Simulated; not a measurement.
# ZnCdS2: the cost of one run

Computed with an electronic-structure code (DFT LDA, scalar-relativistic, plane waves, PAW, unless a step's input says otherwise).

### Step 1. The system as given

It takes space group P3m1 (No. 156, trigonal). Conventional cell: a = 4.011 Å, b = 4.011 Å, c = 6.631 Å, α = 90.00°, β = 90.00°, γ = 120.00°. Zn (site symmetry 3m) has 4 S at 2.35 to 2.42 Å as nearest neighbours. Around Cd (site symmetry 3m) lie 4 S at 2.52 to 2.56 Å. S (site symmetry 3m) has 3 Zn at 2.42 Å and 1 Cd at 2.56 Å as nearest neighbours. Around S (site symmetry 3m) lie 1 Zn at 2.35 Å and 3 Cd at 2.52 Å.

Structure file:

```
Zn Cd S
1.0
     4.01080    0.00000    0.00000
    -2.00540    3.47346    0.00000
     0.00000    0.00000    6.63060
Zn Cd S
1 1 2
Direct
  0.00000 0.00000 0.99976
  0.33333 0.66667 0.50562
  0.33333 0.66667 0.89201
  0.00000 0.00000 0.35460
```

Source of the structure: the Materials Project (structure only).

### Step 2. Probe: one point at the start

input.yaml reads:

```yaml
crystal:
  lattice:
    - [4.0108016349, 0.0, 0.0]
    - [-2.0054008175, 3.4734561054, 0.0]
    - [0.0, 0.0, 6.630601]
  atoms:
    - { symbol: Zn, position: [0.0, 0.0, 0.999764] }
    - { symbol: Cd, position: [0.33333333, 0.66666667, 0.505625] }
    - { symbol: S, position: [0.33333333, 0.66666667, 0.892013] }
    - { symbol: S, position: [0.0, 0.0, 0.354598] }
basis:
  ecutwfc: 420
kpoints:
  mp_grid: { grid: [6, 6, 4] }
hamiltonian:
  xc: lda
scf:
  occupations: { method: gaussian, width: 0.1 }
output:
  forces: true
  stress: true
  eigenvalues: true
```

What time and memory should one allow on 1 thread of an x86-64 CPU, shared host?

About 1.5 s, with a peak of 0.38 GiB.
